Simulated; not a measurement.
This Al₂Ru structure is the end of a relaxation. The cell was found from a structure generator's guess, not taken from experiment.

The calculation used DFT PBE, scalar-relativistic, plane waves, PAW. Cutoff 420 eV, Γ-centred mesh, Gaussian smearing, no spin polarisation.

```
Al Ru
1.0
     4.21755    0.00000    0.00000
     0.00000    4.21755    0.00000
     0.00000    0.00000    2.86133
Al Ru
2 1
Direct
  0.00000 0.50000 0.50000
  0.50000 0.00000 0.50000
  0.00000 0.00000 0.00000
```

Formation energies are uncorrected and refer to the elements' standard structures at the same level.

Problem. Find its symmetry and describe it.

Solution. P4/mmm (No. 123). Conventional cell: a = 4.218 Å, c = 2.861 Å. Al is surrounded by 4 Ru at 2.55 Å and 6 Al at 2.86–2.98 Å; Ru has 8 Al at 2.55 Å and 2 Ru at 2.86 Å.

Problem. What is its formation energy per atom?

Solution. −0.49 eV/atom.

Problem. Is it a metal?

Solution. Yes, bands cross the Fermi level on the 12×12×16 mesh.

The last run used a 12×12×16 mesh (in the run's order of axes) for its 3-atom cell and Gaussian smearing of 0.10 eV. A structure relaxed within its symmetry needn't be a true minimum. Another cell of Al2Ru relaxed alike, in Fddd (a Materials Project cell), lies 200 meV/atom lower, so this cell isn't the stable form at this level.

Wall-clock times, where recorded: PBE single point (2 runs, 3 atoms), 1.6 to 4.2 s each; PBE cell relaxation (4 runs, 3 to 6 atoms), 5.5 to 87 s each. They ran on one thread of Intel Xeon Platinum 8259CL (Skylake/Cascade Lake). Each time covers all that its run computed. The hosts were shared, and the program was a development build.
